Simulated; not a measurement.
The calculation used DFT PBE, scalar-relativistic, plane waves, PAW.

Levels along Γ–T–H2 | H0–L–Γ–S0 | S2–F–Γ, in eV from a zero inside the gap, sorted by energy at each point. Points in fractions of the primitive reciprocal vectors: Γ (0.000 0.000 0.000), T (-0.500 -0.500 -0.500), H2 (-0.500 -0.236 -0.764), H0 (-0.236 0.236 -0.500), L (0.000 0.000 -0.500), S0 (0.000 0.368 -0.368), S2 (-0.368 0.000 -0.632), F (-0.500 0.000 -0.500).
```
point  k (1/Å, with 2π)  band 31  band 32  band 33  band 34  band 35  band 36  band 37
    Γ             0.000    -2.38    -2.28    -1.92    -1.92     1.90     1.90     2.24
    -             0.339    -2.42    -2.42    -1.93    -1.93     2.48     2.48     2.54
    T             0.677    -2.19    -2.19    -2.19    -2.19     3.24     3.24     3.50
    -             0.996    -2.46    -2.46    -2.19    -2.19     2.82     2.82     3.39
   H2             1.316    -2.59    -2.59    -2.21    -2.21     2.44     2.44     3.26
   H0             1.316    -2.59    -2.59    -2.21    -2.21     2.44     2.44     3.26
    -             1.602    -2.36    -2.36    -2.12    -2.12     2.44     2.44     3.32
    L             1.887    -2.24    -2.24    -2.15    -2.15     2.67     2.67     3.32
    -             2.255    -2.30    -2.25    -2.09    -1.98     2.16     2.21     2.60
    Γ             2.622    -2.38    -2.28    -1.92    -1.92     1.90     1.90     2.24
    -             3.067    -2.35    -2.24    -2.18    -1.94     2.22     2.49     2.61
   S0             3.513    -2.73    -2.41    -2.33    -2.05     2.09     2.61     3.24
   S2             3.513    -2.73    -2.41    -2.33    -2.05     2.09     2.61     3.24
    -             3.673    -2.75    -2.53    -2.31    -2.10     1.97     2.60     3.20
    F             3.832    -2.80    -2.47    -2.34    -2.15     1.95     2.59     3.16
    -             4.248    -2.47    -2.30    -2.11    -2.00     1.98     2.60     2.77
    Γ             4.664    -2.38    -2.28    -1.92    -1.92     1.90     1.90     2.24
```

The cell has space group R3c, 10 atoms and 68 electrons in the valence of the PAW potentials, and holds 3 elements, among them O; it is relaxed at this level.

Cutoff 420 eV, k mesh 6×6×6. No spin polarisation.

Task: Which material gives these bands?

Result: LiTaO$_{3}$, conventional cell a = 5.191 Å, b = 5.191 Å, c = 13.920 Å, α = 90.00°, β = 90.00°, γ = 120.00°. Other compounds weren't ruled out.

Spin-orbit coupling is left out, which matters for the bands of heavy elements.

It was relaxed from a cell as deposited in COD.

Wall-clock times with 10 atoms in the input, where recorded: PBE cell relaxation, 60 s; PBE single point, 3.7 min. They ran on one thread of Intel Xeon Platinum 8259CL (Skylake/Cascade Lake). Launch command: `dft run input.yaml --threads 1 --pin off --max-ram 2560MiB --backend cpu --events-out ev --progress --plain --runs-dir out`. The times give a sense of scale, and aren't a controlled comparison. The hosts were shared with other jobs. The program was a development build.
